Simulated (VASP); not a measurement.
**Nb2N under changes of volume**

One of the cells (14.257 Å³/atom); the others are scaled copies at fixed shape and fractional positions:

```
Nb N
1.0
     3.17833    0.00000    0.00000
    -1.58917    2.75252    0.00000
     0.00000    0.00000    4.88886
Nb N
2 1
Cartesian
  0.0000 1.8350 3.6548
  1.5892 0.9175 1.2340
  0.0000 0.0000 2.4444
```

The cell comes from a database or a generator and needn't be the stable form of this composition.

```yaml
Program: VASP 6.6.1
Functional: PBE
Potentials_or_basis: VASP PAW PBE potentials, release 64 (Nb_sv, N)
Cutoff: 520 eV
k_mesh: 10 × 10 × 6
Occupations: fermi-dirac, width 0.05 eV
Spin: no spin polarisation
```

| volume (Å³/atom) | energy over the lowest point (meV/atom) | pressure (GPa) | largest force (eV/Å) |
| --- | --- | --- | --- |
| 13.138 | 24.52 | 13.0 | 0.241 |
| 13.418 | 7.10 | 6.8 | 0.066 |
| 13.697 | 0.00 | 1.2 | 0.095 |
| 14.257 | 12.63 | -8.3 | 0.377 |
| 14.536 | 30.55 | -12.4 | 0.501 |
| 14.816 | ? | ? | ? |

Problem. What does the run at 14.816 Å³/atom give?

Solution. Energy over the lowest point 55.15 meV/atom; pressure -16.0 GPa; largest force 0.615 eV/Å.

Worked out: A Birch-Murnaghan fit of order 3 (a polynomial in V^(-2/3)) to the other rows has its minimum at 13.77 Å³/atom with B0 = V·E''(V) = 254 GPa and B' = 4.2 at fixed shape and positions, which overstates the stiffness. It gives 55.29 meV/atom at 14.816 Å³/atom, against the run's 55.15, and -dE/dV = -16.0 GPa, against -16.0.

Energies are extrapolated to zero smearing.

Time and hardware: 6 timed runs behind this (PBE equation of state; inputs of 3 atoms) needed 29 to 44 s of wall time each (median 36 s), on one MPI rank of Intel Xeon 6975P-C (Granite Rapids). Launch command: `mpirun -np 1 vasp_std > vasp.out`. The hosts were shared with other jobs.
